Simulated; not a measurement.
# Ti4AlN3: properties at the relaxed cell

The task here is to estimate one member of a computed series from the others.

Computed with an electronic-structure code (DFT PBE, scalar-relativistic, plane waves, PAW, unless a step's input says otherwise).

1 further run of the same task is left out (set aside as unsound or not needed).

**The system as given**

The structure is hexagonal, space group P6_3/mmc (No. 194). Conventional cell: a = 2.993 Å, b = 2.993 Å, c = 23.470 Å, α = 90.00°, β = 90.00°, γ = 120.00°. Ti (site symmetry 3m) is surrounded by 3 N at 2.07 Å. Around Ti (site symmetry 3m) lie 6 N at 2.11 to 2.14 Å. Al (site symmetry -6m2) is surrounded by 6 Ti at 2.84 Å and 6 Al at 2.99 Å. N (site symmetry -3m) has 6 Ti at 2.14 Å as nearest neighbours. N (site symmetry 3m) has 6 Ti at 2.07 to 2.11 Å as nearest neighbours.

Structure file:

```xyz
16
Lattice="2.9927 0.0000 0.0000 -1.4964 2.5918 0.0000 0.0000 0.0000 23.4702" Properties=species:S:1:pos:R:3 pbc="T T T"
Ti    0.0000    0.0000    3.6185
Ti    0.0000    0.0000   15.3536
Ti    0.0000    0.0000    8.1166
Ti    0.0000    0.0000   19.8517
Ti    0.0000    1.7279    1.2629
Ti    1.4964    0.8639   12.9980
Ti    0.0000    1.7279   10.4722
Ti    1.4964    0.8639   22.2073
Al    0.0000    1.7279    5.8676
Al    1.4964    0.8639   17.6027
N     0.0000    0.0000    0.0000
N     0.0000    0.0000   11.7351
N     1.4964    0.8639    2.4766
N     0.0000    1.7279   14.2117
N     1.4964    0.8639    9.2586
N     0.0000    1.7279   20.9937
```

This cell was relaxed beforehand with the same method: volume 11.38 Å³/atom, gap on the mesh none (metal).

The first run:

input.yaml

```yaml
crystal:
  lattice:
    - [2.992740341, 0.0, 0.0]
    - [-1.4963701705, 2.5917891622, 0.0]
    - [0.0, 0.0, 23.4702468864]
  atoms:
    - { symbol: Ti, position: [0.0, 0.0, 0.1541740713] }
    - { symbol: Ti, position: [0.0, 0.0, 0.6541740713] }
    - { symbol: Ti, position: [0.0, 0.0, 0.3458259287] }
    - { symbol: Ti, position: [0.0, 0.0, 0.8458259287] }
    - { symbol: Ti, position: [0.3333333333, 0.6666666667, 0.0538095673] }
    - { symbol: Ti, position: [0.6666666667, 0.3333333333, 0.5538095673] }
    - { symbol: Ti, position: [0.3333333333, 0.6666666667, 0.4461904327] }
    - { symbol: Ti, position: [0.6666666667, 0.3333333333, 0.9461904327] }
    - { symbol: Al, position: [0.3333333333, 0.6666666667, 0.25] }
    - { symbol: Al, position: [0.6666666667, 0.3333333333, 0.75] }
    - { symbol: "N", position: [0.0, 0.0, 0.0] }
    - { symbol: "N", position: [0.0, 0.0, 0.5] }
    - { symbol: "N", position: [0.6666666667, 0.3333333333, 0.1055188086] }
    - { symbol: "N", position: [0.3333333333, 0.6666666667, 0.6055188086] }
    - { symbol: "N", position: [0.6666666667, 0.3333333333, 0.3944811914] }
    - { symbol: "N", position: [0.3333333333, 0.6666666667, 0.8944811914] }
basis:
  ecutwfc: 420
kpoints:
  mp_grid: { grid: [15, 15, 2] }
hamiltonian:
  xc: pbesol
scf:
  occupations: { method: gaussian, width: 0.1 }
output:
  forces: true
  stress: true
  eigenvalues: true
relax:
  adjacent_minimum: "off"
  f_tol: 0.005
  max_steps: 50
  cell: { stress_tol: 0.05 }
```

On the command line:

```
> dft run input.yaml --threads 4 --pin off --max-ram 10240MiB --backend cpu --events-out ev --progress --plain --runs-dir out
```

Steps of the session up to this table: The cell under PBEsol; The cell under PBE+D3(BJ); The cell under LDA.

One of the session's tables, all rows but one given; the rest of the session is left out.

It belongs to the step «Relaxed cells side by side». 

| functional | a (Å) | b (Å) | c (Å) | volume (Å³/atom) |
| --- | --- | --- | --- | --- |
| PBE | 2.993 | 2.993 | 23.470 | 11.38 |
| PBEsol | ? | ? | ? | ? |
| PBE+D3(BJ) | 2.960 | 2.960 | 23.205 | 11.01 |
| LDA | 2.940 | 2.940 | 23.062 | 10.79 |

**Question.** Estimate the row for PBEsol.

As computed: a (Å): 2.963; b (Å): 2.963; c (Å): 23.263; volume (Å³/atom): 11.05. In the column «a (Å)» it lies between PBE+D3(BJ) (2.960) and PBE (2.993).

Wall time of the runs with 16 atoms in the input, where recorded: PBE cell relaxation, 2.2 min; PBE+D3(BJ) cell relaxation, 2.9 min; PBEsol cell relaxation, 3 min; LDA cell relaxation, 3.1 min. They ran on 4 threads of Intel Xeon at 2.1 GHz (Emerald Rapids). The times give a sense of scale, and aren't a controlled comparison. The hosts were shared with other jobs. The program was a development build.
